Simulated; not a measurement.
# Li2O: the effect of functional

Crystal: Li2O.

```
CELL_PARAMETERS angstrom
0.00000 2.27935 2.27935
2.27935 0.00000 2.27935
2.27935 2.27935 0.00000
ATOMIC_POSITIONS crystal
O 0.00000 0.00000 0.00000
Li 0.25000 0.25000 0.25000
Li 0.75000 0.75000 0.75000
```

The cell comes from a database or a generator and needn't be the stable form of this composition.

The cell isn't the ideal one: volume scaled by 0.94.

Alike in all runs:

| Quantity | Value |
| --- | --- |
| Program | unnamed code |
| Task | single point |
| Potentials or basis | all-electron LAPW, scalar-relativistic |
| Basis error allowed | 0.002 eV/atom |
| k mesh | 10 × 10 × 10 |
| Occupations | fermi-dirac, width 0.05 eV |
| Spin | no spin polarisation |

```tsv
functional	cutoff	gap on the mesh (eV)	pressure (GPa)
LDA	264 eV (chosen from the basis error)	?	?
PBEsol	264 eV (chosen from the basis error)	4.90	1.1
r2SCAN	265 eV (chosen from the basis error)	5.79	0.8
```

Task: What does the run with functional LDA give?

Result: gap on the mesh 4.88 eV; pressure -3.6 GPa.

A k mesh can miss the band edges.

Runs at the PBE level aren't shown here.

Wall-clock times with 3 atoms in the input: PBEsol single point, 1.3 s; LDA single point, 1.3 s; r2SCAN single point, 1.6 s. They ran on 2 threads of Intel Xeon 6975P-C (Granite Rapids). The times give a sense of scale, and aren't a controlled comparison. The hosts were shared, so the times are rough. The program was a development build.
